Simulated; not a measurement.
# BaO: convergence with k mesh

Crystal: BaO.

```
Ba O
1.0
     0.00000    2.75000    2.75000
     2.75000    0.00000    2.75000
     2.75000    2.75000    0.00000
Ba O
1 1
Direct
  0.98774 0.01042 0.00600
  0.50332 0.50623 0.50319
```

The cell isn't the ideal one: atoms moved at random, drawn with an rms of 0.05 Å.

| Quantity | Value |
| --- | --- |
| Program | unnamed code |
| Task | convergence study |
| Functional | PBE |
| Potentials or basis | JTH PAW |
| Cutoff | 1380 eV (not typed: the program's choice for these potentials) |
| k mesh | 3 × 3 × 3 |
| Occupations | fermi-dirac, width 0.05 eV |
| Spin | no spin polarisation |

These are the settings of the first run; the series varies k mesh, with any setting tied to it.

Hardware: 2 threads of Arm Neoverse V2, on a shared host.

| k mesh | energy less the tightest run, at zero smearing (meV/atom) | pressure (GPa) | largest force (eV/Å) | gap on the mesh (eV) | SCF cycles | CPU time (s) | peak memory (GiB) |
| --- | --- | --- | --- | --- | --- | --- | --- |
| 3 × 3 × 3 | 9.08 | 4.58 | 0.012 | 2.617 | 7 | 2.8 | 0.39 |
| 4 × 4 × 4 | 1.61 | 4.55 | 0.035 | 1.927 | 7 | 5.8 | 0.48 |
| 5 × 5 × 5 | 0.24 | 4.53 | 0.041 | 2.202 | 7 | 11 | 0.56 |
| 6 × 6 × 6 | 0.05 | 4.53 | 0.042 | 1.932 | 7 | 18 | 0.7 |
| 8 × 8 × 8 | 0.00 | 4.53 | 0.042 | 1.933 | 7 | 42 | 1.1 |
| 9 × 9 × 9 | 0.00 | 4.53 | 0.042 | 2.018 | 7 | 61 | 1.4 |
| 11 × 11 × 11 | 0.00 | 4.53 | 0.042 | 1.990 | 7 | 110 | 2.3 |
| 14 × 14 × 14 | 0.00 | 4.53 | 0.042 | 1.933 | 7 | 240 | 4.4 |

Against the tightest run, the energy stays within 1 meV/atom from 5 × 5 × 5 on; the pressure stays within 0.1 GPa from 3 × 3 × 3 on; the largest force stays within 0.005 eV/Å from 5 × 5 × 5 on. Not settled before the last step: the gap on the mesh (to 0.01 eV). Meshes of other sizes hit other points, so gaps and Fermi surfaces needn't settle smoothly. The tightest run that finished is the yardstick and may itself not be fully converged.

Caveat, for the tightest run too: this barium file gives pressures and gaps apart from those of other sets; spin-orbit coupling is left out, which moves the levels of the heavy elements.
